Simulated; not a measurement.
# SrFeO3 (Pm-3m): relaxation of cell and atoms with r2SCAN

Aim: the relaxation of cell and atoms of SrFeO3 with r2SCAN.

All numbers are computed with an electronic-structure code; they aren't measurements. Logs are shortened: lines on timing, memory, paths and dates and some standing lists are left out, and cuts for length are marked.

### Step 1. Starting point

Symmetry: Pm-3m, No. 221, cubic system. Conventional cell: a = 3.829 Å, b = 3.829 Å, c = 3.829 Å, α = 90.00°, β = 90.00°, γ = 90.00°. Sr (site symmetry m-3m) is surrounded by 12 O at 2.71 Å. Fe (site symmetry m-3m) is surrounded by 6 O at 1.91 Å. O (site symmetry 4/mmm) is surrounded by 2 Fe at 1.91 Å.

The cell is a database's computed one.

### Step 2. Relaxation of cell and atoms, r2SCAN, collinear spin, ferromagnetic start

Contents of input.yaml:

```yaml
crystal:
  lattice:
    - [3.8288137933, 0.0, 0.0]
    - [0.0, 3.8288137933, 0.0]
    - [0.0, 0.0, 3.8288137933]
  atoms:
    - { symbol: Sr, position: [0.0, 0.0, 0.0] }
    - { symbol: Fe, position: [0.5, 0.5, 0.5], spin: 3.0 }
    - { symbol: O, position: [0.5, 0.5, 0.0] }
    - { symbol: O, position: [0.5, 0.0, 0.5] }
    - { symbol: O, position: [0.0, 0.5, 0.5] }
hamiltonian:
  xc: r2scan
  pseudopotentials: { kind: paw }
magnetization:
  spin_polarized: true
kpoints:
  mp_grid: { grid: [7, 7, 7] }
scf:
  occupations: { method: fermi_dirac, width: 0.05 }
output:
  forces: true
  stress: true
  eigenvalues: true
relax:
  f_tol: 0.01
  max_steps: 40
  cell: { stress_tol: 0.05 }
```

Potentials or basis: built-in PAW.

The run is started by

```
dft run input.yaml --threads 2 --pin off --max-ram 5632MiB --backend cpu --events-out ev --progress --plain --runs-dir out
```

What it wrote:

```text
Warning: RAYON_NUM_THREADS=2 ignored (pool sized by the plan → 2); use --threads N
Engine: dft, x86_64-unknown-linux-gnu
Pseudopotentials: kind: paw
Pseudopotential: Sr, paw, valence charge 10, recommended cutoff 500 eV (meta_gga), Sr.paw
Pseudopotential: Fe, paw, valence charge 16, recommended cutoff 500 eV (meta_gga), Fe.paw
Pseudopotential: O, paw, valence charge 6, recommended cutoff 500 eV (meta_gga), O.paw
Functional definition: r2SCAN
  parameter k0 = 0.174
  parameter k1 = 0.065
  parameter a1 = 4.9479
  exchange = r2scan_x(k0 = k0, k1 = k1, a1 = a1)
  correlation = r2scan_c
Crystal: 5 atoms, lattice volume = 56.130 Å³
Basis set: ecut = 500 eV, 1365 PW (Γ), exchange–correlation on 120×120×120 points (64 copies of the dense FFT grid, shifted against one another)
Bands: 29, of which v1, the nominal top of the filled ones, is band 22 counted from 1 (21 counted from 0)
Symmetry: 48 space group operations
Space group: Pm-3m (ITA 221), of the structure as read, at distance tolerance 3.8e-5 Å
Magnetic group: BNS 221.92 (UNI 1594), of the structure as read, at distance tolerance 3.8e-5 Å
k-points: 20 of 343
Non-local potential: Sr, projectors of the file, l = 0: 3, l = 1: 2, l = 2: 2
Non-local potential: Fe, projectors of the file, l = 0: 3, l = 1: 2, l = 2: 3, l = 3: 1
Non-local potential: O, projectors of the file, l = 0: 2, l = 1: 2, l = 2: 1
PAW form: soft (Blöchl's): semilocal exchange-correlation on the pseudo side does not see the compensation charge
PAW frozen core: Sr, regenerated for the run's functional (the file was generated under x = pbe(κ = 0.804, μ = 0.2195149727645171), c = pbe(β = 0.06672455060314922))
PAW frozen core: Fe, regenerated for the run's functional (the file was generated under x = pbe(κ = 0.804, μ = 0.2195149727645171), c = pbe(β = 0.06672455060314922))
PAW frozen core: O, regenerated for the run's functional (the file was generated under x = pbe(κ = 0.804, μ = 0.2195149727645171), c = pbe(β = 0.06672455060314922))
PAW one-centre angular grid: Sr, 302 points (default); XC on 160 Gauss nodes
PAW one-centre angular grid: Fe, 590 points (default); XC on 160 Gauss nodes
PAW one-centre angular grid: O, 302 points (default); XC on 160 Gauss nodes
Initial density: superposition of atomic densities (chi_scale 0.1, normalization cell, long waves kept (reshape's long-wave potential 0.00 eV rms))
Starting moments: Σ|m| = 3 μB on 1 of 5 sites
Initial wavefunctions: pseudopotential atomic-orbital guess
Functional: x = r2scan, c = r2scan; τ floored in thin density (d = 2e-4 eV/Å³)
SCF iter   1: F=—  HF=-9750.110574 eV  |F-HF|=—  |Δ(HF+E_count)|=         —  Δρ=5.68e-2 (↑4.89e-2 ↓5.68e-2)  dr2=1.60e0  dr2_τ=5.61e-2  dr2_m=1.02e0  M=3.713 μB ∫|m|=3.766 μB  β_m=1.00  ethr=3.10e-3  ⟨swp⟩=7.9  Hψ=5745  notcnv=0
[... 75 lines left out ...]
SCF converged after 14 iterations
Stability not checked: this state was not tested for a lower state beside it, because the mixer in use, unlike msr1, does not test its closes by its own steps (another_mixer; see scf.mixing.algorithm and scf.lower_state_search)
Magnetization: 3.9030 μB (23.9515 up, 20.0485 down)
Absolute magnetization: 4.0221 μB (∫|ρ↑−ρ↓|, with the PAW one-centre terms)
Spin contamination: 0.0858 ħ² per cell (⟨S²⟩ above its minimum at these occupations)
Per-site moments (μB) at R_I (Å): [(0.004646412881658595, 1.1163294415884115), (3.1765741737750735, 0.7893641181853579), (0.13751545736801726, 0.7893641181853579), (0.1375154573680177, 0.7893641181853579), (0.1375154573680179, 0.7893641181853579)]
Free energy (F): -9750.389127 eV
Harris-Foulkes:  -9750.389127 eV  (|F-HF|=9.09e-12)
Internal energy: -9750.384516 eV  (E = F + TS)
E sigma→0 (E₀):  -9750.386822 eV
Entropy (-TS):   -0.004611 eV (-0.922 meV/atom)
Fermi energy:    10.880656 eV
--- Per-component energies (eV) ---
  E_band       = -401.180463
  E_kinetic    = 1116.556432
  E_local      = -4340.989909  (includes V_loc(G=0)·N_el)
  E_nonlocal   = 563.938293
  E_hartree    = 1671.933801
  E_xc         = -498.209346
  E_vxc        = -663.508231  (∫ρ·V_xc dr)
  E_paw        = -4568.540588  (= ΣΔE_a)
  E_vpaw       = -462.358194  (= ΣTr[D̂ρ^β])
  E_aug_tail   = 0.003951  (compensation charges beyond the density's cutoff)
  E_vtau       = 41.309749  (kinetic-family band-sum trace: ∫τ·v_τ [+ j·A + Jᵃ·Aᵃ] dr)
  E_ewald      = -3694.545817
  E_core_change = -0.531334  (= ΣΔE_core)
  E_smearing   = -0.004611  (= −TS)
  E_closure    = -0.000000  (closes the sum)
  Σ components = -9750.389127   (vs F -9750.389127, Δ=0.00e0)
--- Forces (eV/Å), atoms counted from 1 ---
  atom   1  Sr     0.00000000    -0.00000000    -0.00000000
  atom   2  Fe     0.00000000    -0.00000000     0.00000000
  atom   3  O      0.00000000     0.00000000     0.00000000
  atom   4  O     -0.00000000     0.00000000     0.00000000
  atom   5  O      0.00000000     0.00000000    -0.00000000
  max |Σ_I F_I| component: 4.68e-29 eV/Å
--- Stress (GPa, compression-positive) ---
       -0.000119       0.000000       0.000000
        0.000000      -0.000119      -0.000000
        0.000000      -0.000000      -0.000119
  P = ⅓ Tr σ = -0.0001 GPa (-0.001 kbar)
--- Band table (eV; the first three rows and the last of 40) ---
  k-point 0 ↑: bands = ["-84.0092", "-48.6096", "-48.6096", "-48.6096", "-23.2048", "-9.0862", "-7.6184", "-7.6184", "-4.6068", "-4.6068", "-4.6068", "5.8847", "5.8847", "5.8847", "6.0607", "6.0607", "6.0607", "7.6189", "7.6189", "8.6335", "8.6335", "8.6335", "9.4930", "9.4930", "9.4930", "16.4545", "16.4545", "17.7260", "19.1875"]
  k-point 1 ↑: bands = ["-84.0092", "-48.6100", "-48.6096", "-48.6096", "-23.1985", "-9.0687", "-7.6793", "-7.6108", "-4.5929", "-4.5929", "-4.4992", "5.3510", "5.6636", "5.6636", "5.8879", "6.1727", "6.1727", "7.6194", "7.8087", "8.4693", "8.6857", "8.6857", "9.4687", "9.4687", "9.7399", "16.8117", "16.8149", "18.2081", "19.2254"]
  k-point 2 ↑: bands = ["-84.0092", "-48.6107", "-48.6095", "-48.6095", "-23.1845", "-9.0535", "-7.7640", "-7.5936", "-4.5615", "-4.5615", "-4.2823", "4.3302", "5.3943", "5.3943", "5.8952", "6.1853", "6.1853", "7.6213", "7.6306", "8.1335", "8.8201", "8.8201", "9.4200", "9.4200", "10.3550", "17.6318", "17.7234", "19.3150", "19.4648"]
  k-point 19 ↓: bands = ["-78.7415", "-43.4062", "-43.4062", "-43.4062", "-23.1178", "-7.6068", "-7.4589", "-7.4589", "-4.8557", "-4.8557", "-4.7625", "3.8690", "5.4669", "5.4669", "6.3682", "6.4858", "6.4858", "10.2324", "10.2324", "10.3290", "12.6975", "12.7118", "12.7118", "15.6303", "15.6303", "18.4891", "18.5472", "18.5472", "20.9688"]
--- Relaxed structure (3 steps of the walk, 3 accepted, 1 SCFs on fresh bases) ---
  F+E_penalty+E_count = -9750.38912720 eV   max|allowed force component| = 3.271e-29 eV/Å   (the final SCF, on the basis selected at the relaxed cell)
  cell:  # Å, volume = 56.0596 Å³
    - [3.827219966959311, -3.209883240645393e-35, -1.6049416203226965e-35]
    - [-1.6049416203226965e-35, 3.827219966959311, 2.7083389842945504e-34]
    - [-1.6049416203226965e-35, 2.7083389842945504e-34, 3.827219966959311]
  atoms:
    - { symbol: Sr, position: [-6.444809995720527e-36, 2.777031950073771e-36, -1.5719048774258554e-37] }
    - { symbol: Fe, position: [0.49999999999999994, 0.49999999999999994, 0.49999999999999994] }
    - { symbol: O, position: [0.49999999999999994, 0.49999999999999994, 3.667778047123665e-37] }
    - { symbol: O, position: [0.49999999999999994, -8.907460970956516e-37, 0.49999999999999994] }
    - { symbol: O, position: [1.6609794870619936e-35, 0.49999999999999994, 0.49999999999999994] }
```

Wall time 41 s (2 threads of Intel Xeon at 2.70GHz, shared host); peak memory 0.55 GiB.

What came out:

| Property | Result |
| --- | --- |
| Free energy | -9750.3891 eV |
| Relaxed volume | 11.21 Å³/atom |
| Relaxed cell | a = 3.827 Å, b = 3.827 Å, c = 3.827 Å, α = 90.00°, β = 90.00°, γ = 90.00° |
| Space group after relaxing (to 0.05 Å) | Pm-3m (No. 221) |
| Energy gained by relaxing | 0.0 meV/atom |
| Ionic steps | 4 |
| Pressure after relaxing | 0.0 GPa |
| Band gap on the k mesh | none (metal or under the smearing width) |
| Net moment | 3.90 μB per cell |
| Absolute moment | 4.02 μB per cell |
| Site moments | Sr +0.00; Fe +3.18; O +0.14 μB |

Final structure:
```
Sr Fe O
1.0
     3.82722    0.00000    0.00000
     0.00000    3.82722    0.00000
     0.00000    0.00000    3.82722
Sr Fe O
1 1 3
Direct
  0.00000 0.00000 0.00000
  0.50000 0.50000 0.50000
  0.50000 0.50000 0.00000
  0.50000 0.00000 0.50000
  0.00000 0.50000 0.50000
```

Caveat: the magnetic or orbital state may not be the lowest; the plane-wave basis is chosen anew once the cell has moved, so the energies of steps on either side of that aren't comparable; a cell with one magnetic atom can't hold antiferromagnetic order, which such compounds often take; semilocal functionals often make such compounds metallic where correlation or magnetic order opens a gap, which also shifts bond lengths; the PAW data sets come from PBE, with cores solved anew for the run's functional, which leaves a small shift of forces and pressure.
